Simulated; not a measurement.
## BAsO$_{4}$: frozen normal mode

Method: DFT PBE, scalar-relativistic, plane waves, PAW. The runs took a 420 eV cutoff, a Γ-centred 8×8×8 mesh and Gaussian smearing (0.05 eV). No spin polarisation. Energies are free energies at this smearing, counted from the undisturbed cell; pressure is positive in compression.

The starting cell (relaxed at this level; it needn't be the usual structure):

```yaml
crystal:
  lattice:
    - [-2.28859, 2.28859, 3.43120]
    - [2.28859, -2.28859, 3.43120]
    - [2.28859, 2.28859, -3.43120]
  atoms:
    - { symbol: B, position: [0.75000, 0.25000, 0.50000] }
    - { symbol: As, position: [0.00000, 0.00000, 0.00000] }
    - { symbol: O, position: [0.40918, 0.28696, 0.43017] }
    - { symbol: O, position: [0.71304, 0.14320, 0.12222] }
    - { symbol: O, position: [0.85680, 0.97902, 0.56983] }
    - { symbol: O, position: [0.02098, 0.59082, 0.87778] }
```

A zone-centre mode of this cell is frozen in: each atom moves by x times its row below, so x is the largest displacement.
```
atom ux uy uz
  B1  -0.086  -0.066   0.000
 As2   0.178  -0.054   0.000
  O3   0.087   0.602  -0.793
  O4  -0.475  -0.454  -0.683
  O5   0.087   0.602   0.793
  O6  -0.475  -0.454   0.683
```

Problem. Over the sampled range (-0.1200 to 0.1050), is the undisturbed cell the lowest point?

Solution. Yes, every other sampled point lies higher. The harmonic wavenumber of this mode is 200 cm⁻¹ (no LO–TO term).

Problem. Does the gap on the k-mesh survive along the scan?

Solution. It is 4.45 eV at the start and stays between 4.26 and 4.45 eV.

The scan:

| x (Å) | ΔE (meV/cell) |
| --- | --- |
| -0.1200 | 69.3 |
| -0.0600 | 17.0 |
| 0.0000 | 0.0 |
| 0.0300 | 4.2 |
| 0.0900 | 38.6 |
| 0.1050 | 52.8 |

Cost: 6 runs of about 5.2 core-minutes in all, on Arm Neoverse V1 (shared hosts).